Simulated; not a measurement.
# FeBr₂, a database entry at a rescaled volume

```xyz
3
Lattice="3.7830 0.0000 0.0000 -1.8915 3.2761 0.0000 0.0000 0.0000 6.2409" Properties=species:S:1:pos:R:3 pbc="T T T"
Fe    0.0000    0.0000    0.0000
Br    0.0000    2.1841    1.5602
Br    1.8915    1.0920    4.6806
```

Level: PBE, no spin polarisation; 420 eV; 10×10×6 Γ-centred mesh; fermi-dirac occupations (width 0.1 eV); the program, fixed geometry.

Electronic structure: The gap is 0.35 eV, indirect (the least direct gap found is 0.36 eV).
Charges: Bader charges in e: Fe +0.84, Br -0.42. In the mean Fe gives up most and Br takes most.
Forces: The largest is on Br2 (and as large on other atoms): 1.78 eV/Å, components (0.00, 0.00, -1.78). It makes 54° with the line to a nearest neighbour, Fe1 at 2.68 Å.
Contacts: Fe–Br at 2.68 Å: least valence density 0.24 e/Å³ and ELF 0.11 there. Both are smooth PAW fields, read partly inside the augmentation spheres.

Origin: a database entry at a rescaled volume. Caveats: no spin polarisation, so a magnetic state may lie lower; atoms or cell far from equilibrium.

Time and hardware: the run behind this (3 atoms in its input) took 29 s (wall time) on one thread (processor not recorded). The program was a development build.
